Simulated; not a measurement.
Crystal: ThIr2.

```xyz
6
Lattice="0.0000 3.8210 3.8210 3.8210 0.0000 3.8210 3.8210 3.8210 0.0000" Properties=species:S:1:pos:R:3 pbc="T T T"
Th    5.7315    5.7315    5.7315
Th    3.8210    3.8210    3.8210
Ir    2.8658    0.9553    2.8658
Ir    2.8658    2.8658    0.9553
Ir    0.9553    2.8658    2.8658
Ir    0.9553    0.9553    0.9553
```

Base run:

```yaml
Program: an electronic-structure code
Functional: r2SCAN
Potentials_or_basis: built-in PAW
Cutoff: 500 eV
Density_cutoff: 2000 eV
k_mesh: 5 × 5 × 5
Occupations: fermi-dirac, width 0.05 eV
Spin: no spin polarisation
Hubbard_terms: Ir d U = 4 eV, Th f U = 4 eV
```

Its results: band gap on the k mesh none (metal or under the smearing width); pressure 8.5 GPa.

Task: The run is repeated on the same cell with these changes: hubbard terms from Ir d U = 4 eV, Th f U = 4 eV to Ir d U = 3 eV, Th f U = 3 eV. What comes out?

Result: Band gap on the k mesh none (metal or under the smearing width); pressure 7.1 GPa.

Caveats: the magnetic or orbital state may not be the lowest; spin-orbit coupling is left out, which moves the levels of the heavy elements; U without spin polarisation on a metal has little footing; the PAW data sets come from PBE, with cores solved anew for the run's functional, which leaves a small shift of forces and pressure; the U is typed as a test and isn't derived for this compound; the density of states is complete only up to the lowest level of the last band computed.

Not every run made on this cell is shown here.

Run times: of two timed runs behind this (inputs of 6 atoms), the shorter took 14 s of wall time and the longer 15 s, on 2 threads of Arm Neoverse V1. Launch command: `dft run input.yaml --threads 2 --pin off --max-ram 5632MiB --backend cpu --events-out ev --progress --plain --runs-dir out`. The hosts were shared, and the program was a development build.
